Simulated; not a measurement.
The cell comes from COD entry 9008809, which wasn't checked; take it as a given geometry.

An input for CaTl: DFT, PBE, PAW with the program's default frozen-core files, scalar-relativistic.

```yaml
crystal:
  lattice:
    - [3.847, 0.0, 0.0]
    - [0.0, 3.847, 0.0]
    - [0.0, 0.0, 3.847]
  atoms:
    - { symbol: Ca, position: [0.0, 0.0, 0.0] }
    - { symbol: Tl, position: [0.5, 0.5, 0.5] }
kpoints:
  mp_grid: { grid: [8, 8, 8] }
scf:
  occupations: { method: fermi_dirac, width: 0.05 }
hamiltonian:
  xc: pbe
  pseudopotentials: { kind: paw }
output:
  forces: true
  stress: true
  eigenvalues: true
  efg: { contact_densities: true }
```

The results part of the log:

```
SCF 1 converged in 6 iterations: F = -13261.888815 eV  dr2 = 5.45e-9
  greatest PAW one-centre occupation: 0.995 electrons in one spin orbital (limit 2), on the Ca atom at site 0 (counted from 0), in its partial waves of l = 0
SCF converged after 6 iterations
Free energy (F): -13261.888815 eV
Harris-Foulkes:  -13261.888815 eV  (|F-HF|=1.28e-9)
Internal energy: -13261.872861 eV  (E = F + TS)
E sigma→0 (E₀):  -13261.880838 eV
Entropy (-TS):   -0.015954 eV (-7.977 meV/atom)
Fermi energy:    9.271084 eV
--- Per-component energies (eV) ---
  E_band       = -134.777290
  E_kinetic    = 612.958961
  E_local      = -1614.240700  (includes V_loc(G=0)·N_el)
  E_nonlocal   = 379.993110
  E_hartree    = 569.580838
  E_xc         = -368.055352
  E_vxc        = -313.736654  (∫ρ·V_xc dr)
  E_paw        = -11023.464140  (= ΣΔE_a)
  E_vpaw       = -338.914860  (= ΣTr[D̂ρ^β])
  E_aug_tail   = 0.000027  (compensation charges beyond the density's cutoff)
  E_ewald      = -1818.645605
  E_smearing   = -0.015954  (= −TS)
  E_closure    = -0.000000  (closes the sum)
  Σ components = -13261.888815   (vs F -13261.888815, Δ=0.00e0)
--- Forces (eV/Å), atoms counted from 1 ---
  atom   1  Ca     0.00000000    -0.00000000     0.00000000
  atom   2  Tl     0.00000000    -0.00000000     0.00000000
  max |Σ_I F_I| component: 5.89e-29 eV/Å
--- Stress (GPa, compression-positive) ---
        1.560645       0.000000       0.000000
        0.000000       1.560645       0.000000
        0.000000       0.000000       1.560645
  P = ⅓ Tr σ = 1.5606 GPa (15.606 kbar)
--- PAW observables at the nuclei: V_zz in 10²¹ V/m², potentials from the cell's mean, atoms counted from 1 ---
  atom   1  Ca V_zz =    +0.000000   η = 0.0000   by run symmetry: forbidden
            electrostatic potential = -2217.008661 V   contact ρ = 41256.502686 e/Å³
  atom   2  Tl V_zz =    +0.000000   η = 0.0000   by run symmetry: forbidden
            electrostatic potential = -17132.220291 V   contact ρ = 15283558.144226 e/Å³
--- Band table (eV; the first three rows and the last of 35) ---
  k-point 0: bands = ["-32.1583", "-13.1418", "-13.1418", "-13.1418", "-2.2520", "-2.2520", "-2.0545", "-2.0545", "-2.0545", "0.9359", "10.6420", "10.6420", "12.3751", "12.3751", "12.3751", "13.3744"]
  k-point 1: bands = ["-32.1574", "-13.1573", "-13.1408", "-13.1408", "-2.2483", "-2.2207", "-2.0632", "-2.0632", "-2.0527", "1.0976", "9.9242", "10.6734", "11.9916", "11.9916", "12.0639", "13.3674"]
  k-point 2: bands = ["-32.1551", "-13.1944", "-13.1383", "-13.1383", "-2.2394", "-2.1466", "-2.0841", "-2.0841", "-2.0484", "1.5626", "8.2364", "10.7534", "11.4880", "11.4880", "12.5009", "13.3504"]
  k-point 34: bands = ["-32.1401", "-13.2189", "-13.2189", "-13.2189", "-2.1939", "-2.1939", "-2.1939", "-1.8875", "-1.8875", "5.0748", "7.9585", "7.9585", "7.9585", "13.1897", "13.1897", "13.1897"]
```

Time and hardware: the run behind this (2 atoms in its input) took 3.6 s of wall time on one thread (processor not recorded). The program was a development build.
